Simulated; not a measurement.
Runs of the program on CrB2. The structure is hexagonal, space group P6/mmm (No. 191). Conventional cell: a = 2.970 Å, b = 2.970 Å, c = 3.070 Å, α = 90.00°, β = 90.00°, γ = 120.00°. Cr (site symmetry 6/mmm) is surrounded by 12 B at 2.30 Å. B (site symmetry -6m2) has 3 B at 1.71 Å as nearest neighbours.

| task | level | U | cell | k mesh | cutoff (eV) | hubbard projectors | double counting | gap on the mesh (eV) | pressure (GPa) | moment (μB) | relaxed volume (Å³/atom) |
| --- | --- | --- | --- | --- | --- | --- | --- | --- | --- | --- | --- |
| relaxation of cell and atoms | r2SCAN+D3(BJ) | - | relaxed | 10 × 10 × 9 | 500 | - | - | none | 0.0 | 1.98 | (b) |
| phonons | PBEsol | - | as given | 9 × 9 × 7 | 420 | - | - | none | - | (a) | - |
| relaxation of cell and atoms | PBEsol+D4 | - | relaxed | 7 × 7 × 7 | 420 | - | - | none | 0.0 | 0.44 | 7.22 |
| relaxation of cell and atoms | LDA+U | Cr d U = 4.5 eV | relaxed | 10 × 10 × 9 | 420 | ortho-atomic (the default) | fll (the default) | none | 0.0 | 2.74 | 8.11 |

Alike in all rows: potentials or basis built-in PAW; spin collinear, ferromagnetic start; smearing fermi-dirac 0.05 eV.

Task: Estimate the missing entries.

Result: (a) 1.08; (b) 7.74.

Caveats: a cell with one magnetic atom can't hold antiferromagnetic order, which such compounds often take; the PAW data sets come from PBE, with cores solved anew for the run's functional, which leaves a small shift of forces and pressure; the plane-wave basis is chosen anew once the cell has moved, so the energies of steps on either side of that aren't comparable (some runs); the magnetic or orbital state may not be the lowest (some runs); pairwise dispersion overbinds metals, which lowers pressure and volume (some runs); the dispersion damping was fitted for another functional or another form of the correction (some runs); the U is typed as a test and isn't derived for this compound (some runs).

A gap of «none» marks a metal or a gap under the smearing width.

Runs at the PBE level aren't shown here.

Wall times: PBEsol phonon run, 17 s; r2SCAN+D3(BJ) cell relaxation (3 atoms), 22 s; PBEsol+D4 cell relaxation (3 atoms), 26 s; LDA+U cell relaxation (3 atoms), 26 s. They ran on 2 threads of Intel Xeon at 2.7 GHz. Launch command: `dft run input.yaml --threads 2 --pin off --max-ram 5632MiB --backend cpu --events-out ev --progress --plain --runs-dir out`. The times give a sense of scale, and aren't a controlled comparison. The hosts were shared, and the program was a development build.
